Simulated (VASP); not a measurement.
# AlAs (F-43m) in VASP: a series of runs, part 2 of 2

VASP 6.6.1.

## Step 3: Relaxation of cell and atoms, PBE

This run uses another cell than the first one, of 23.55 Å³/atom, 1.039 times its volume.

INCAR reads:

```
SYSTEM = AlAs
ALGO = Normal
EDIFF = 1E-7
EDIFFG = -0.005
ENCUT = 600
GGA = PE
IBRION = 2
ISIF = 3
ISMEAR = 0
LASPH = .True.
LCHARG = .False.
LREAL = .False.
LWAVE = .False.
NELM = 80
NSW = 90
PREC = Accurate
SIGMA = 0.03
```

KPOINTS reads:

```
k-points
0
Gamma
  10 10 10
  0 0 0
```

POSCAR reads:

```
AlAs                                    
1.0
   -0.0000000000      2.8663362662      2.8663362662
    2.8663362662      0.0000000000      2.8663362662
    2.8663362662      2.8663362662     -0.0000000000
  Al              As            
     1     1
Direct
     0.0000000000000000    0.0000000000000000    0.0000000000000000
     0.2500000000000000    0.2500000000000000    0.2500000000000000
```

Potentials or basis: VASP PAW PBE potentials, release 64 (Al, As).

Run with:

```
> cat potpaw_PBE.64/Al/POTCAR potpaw_PBE.64/As/POTCAR > POTCAR
> mpirun -np 1 vasp_std > vasp.out
```

OUTCAR:

```text
SYSTEM = AlAs
   EDIFF = 1E-7
   EDIFFG = -0.005
   ENCUT = 600
   GGA = PE
   IBRION = 2
   ISIF = 3
   ISMEAR = 0
   LASPH = .True.
   LREAL = .False.
   NELM = 80
   NSW = 90
   PREC = Accurate

 ion  position               nearest neighbor table
   1  0.000  0.000  0.000-   2 2.48   2 2.48   2 2.48   2 2.48
   2  0.250  0.250  0.250-   1 2.48   1 2.48   1 2.48   1 2.48

  LATTYP: Found a face centered cubic cell.
 ALAT       =     5.7326725324

  Lattice vectors:

 A1 = (   0.0000000000,   2.8663362662,   2.8663362662)
 A2 = (   2.8663362662,   0.0000000000,   2.8663362662)
 A3 = (   2.8663362662,   2.8663362662,   0.0000000000)

Analysis of symmetry for initial positions (statically):
=====================================================================
 Subroutine PRICEL returns:
 Original cell was already a primitive cell.

 Routine SETGRP: Setting up the symmetry group for a
 face centered cubic supercell.

 Subroutine GETGRP returns: Found 24 space group operations
 (whereof 24 operations were pure point group operations)
 out of a pool of 48 trial point group operations.

[... 170 lines left out ...]

 k-point     1 :       0.0000    0.0000    0.0000
  band No.  band energies     occupation
      1      -8.0848      2.00000
      2       3.5725      2.00000
      3       3.5725      2.00000
      4       3.5725      2.00000
      5       5.3358      0.00000
      6       7.7957      0.00000
      7       7.7957      0.00000
      8       7.7957      0.00000
[... 243 lines left out ...]
 k-point    24 :       0.4000    0.3000    0.0000
  band No.  band energies     occupation
      1      -6.7425      2.00000
      2      -0.8898      2.00000
      3       1.5342      2.00000
      4       1.8352      2.00000
      5       5.7688      0.00000
      6       6.8017      0.00000
      7      10.9276      0.00000
      8      11.3952      0.00000

 [... further k-points ...]

------------------------ aborting loop because EDIFF is reached ----------------------------------------

  FORCE on cell =-STRESS in cart. coord.  units (eV):
  Direction    XX          YY          ZZ          XY          YZ          ZX
  --------------------------------------------------------------------------------------
  -------------------------------------------------------------------------------------
  Total        0.0017060      0.0017060      0.0017060      0.0000000     -0.0000000      0.0000000
  in kB        0.0580323      0.0580323      0.0580323      0.0000000     -0.0000000      0.0000000
  external PRESSURE =       0.0580323 kB  Pullay stress =       0.0000000 kB

 VOLUME and BASIS-vectors are now :
 -----------------------------------------------------------------------------
  energy-cutoff  :      600.00
  volume of cell :       47.10
      direct lattice vectors                 reciprocal lattice vectors
     0.000000000  2.866336266  2.866336266    -0.174438710  0.174438710  0.174438710
     2.866336266  0.000000000  2.866336266     0.174438710 -0.174438710  0.174438710
     2.866336266  2.866336266  0.000000000     0.174438710  0.174438710 -0.174438710

 POSITION                                       TOTAL-FORCE (eV/Angst)
 -----------------------------------------------------------------------------------
      0.00000      0.00000      0.00000         0.000000      0.000000     -0.000000
      1.43317      1.43317      1.43317        -0.000000     -0.000000      0.000000
 -----------------------------------------------------------------------------------
    total drift:                               -0.000000     -0.000000     -0.000000

  FREE ENERGIE OF THE ION-ELECTRON SYSTEM (eV)
  ---------------------------------------------------
  free  energy   TOTEN  =        -9.3895486928 eV

  energy  without entropy=       -9.3895486928  energy(sigma->0) =       -9.38954869

 reached required accuracy - stopping structural energy minimisation
```

OSZICAR:

```text
N       E                     dE             d eps       ncg     rms          rms(c)
DAV:   1     0.161860450848E+02    0.16186E+02   -0.33400E+03   752   0.845E+02
DAV:   2    -0.888703589052E+01   -0.25073E+02   -0.24372E+02   976   0.947E+01
DAV:   3    -0.960034538513E+01   -0.71331E+00   -0.71331E+00   992   0.206E+01
DAV:   4    -0.960340734465E+01   -0.30620E-02   -0.30620E-02  1176   0.148E+00
DAV:   5    -0.960341610230E+01   -0.87576E-05   -0.87576E-05  1008   0.636E-02    0.311E+00
DAV:   6    -0.941895282221E+01    0.18446E+00   -0.40738E-01   840   0.287E+00    0.180E+00
DAV:   7    -0.938873133532E+01    0.30221E-01   -0.17255E-01   960   0.203E+00    0.673E-01
DAV:   8    -0.938924825860E+01   -0.51692E-03   -0.10484E-02   800   0.633E-01    0.112E-01
DAV:   9    -0.938939925036E+01   -0.15099E-03   -0.31481E-04  1136   0.139E-01    0.684E-02
DAV:  10    -0.938954669123E+01   -0.14744E-03   -0.21727E-04   832   0.103E-01    0.106E-02
DAV:  11    -0.938954814924E+01   -0.14580E-05   -0.28498E-05  1000   0.259E-02    0.401E-03
DAV:  12    -0.938954860271E+01   -0.45346E-06   -0.19835E-06   888   0.105E-02    0.142E-03
DAV:  13    -0.938954869283E+01   -0.90129E-07   -0.56019E-07   968   0.387E-03
   1 F= -.93895487E+01 E0= -.93895487E+01  d E =-.938955E+01
```

It took 16 s on 1 thread of AMD EPYC 7R13 (Zen 3), shared host; peak memory 0.15 GiB.

Results:

```
Free energy             : -9.3895 eV
Pressure after relaxing : 0.0 GPa
Band gap on the k mesh  : 1.50 eV, indirect (least direct gap 1.76 eV)
```

Final structure:
```xyz
2
Lattice="0.0000 2.8663 2.8663 2.8663 0.0000 2.8663 2.8663 2.8663 0.0000" Properties=species:S:1:pos:R:3 pbc="T T T"
Al    0.0000    0.0000    0.0000
As    1.4332    1.4332    1.4332
```

Levels at points of the mesh, in eV from the valence-band top:
| k point | band 1 | band 2 | band 3 | band 4 | band 5 | band 6 | band 7 | band 8 |
| --- | --- | --- | --- | --- | --- | --- | --- | --- |
| (0.00, 0.00, 0.00) | -11.66 | 0.00 | 0.00 | 0.00 | 1.76 | 4.22 | 4.22 | 4.22 |
| (0.50, 0.00, 0.00) | -10.32 | -5.41 | -0.80 | -0.80 | 2.00 | 4.65 | 4.65 | 7.68 |
| (0.50, 0.50, 0.00) | -9.81 | -5.30 | -2.09 | -2.09 | 1.50 | 2.29 | 10.04 | 10.04 |

Caveat: the relaxation stopped at its first step, so nothing moved. A k mesh can miss the band edges.
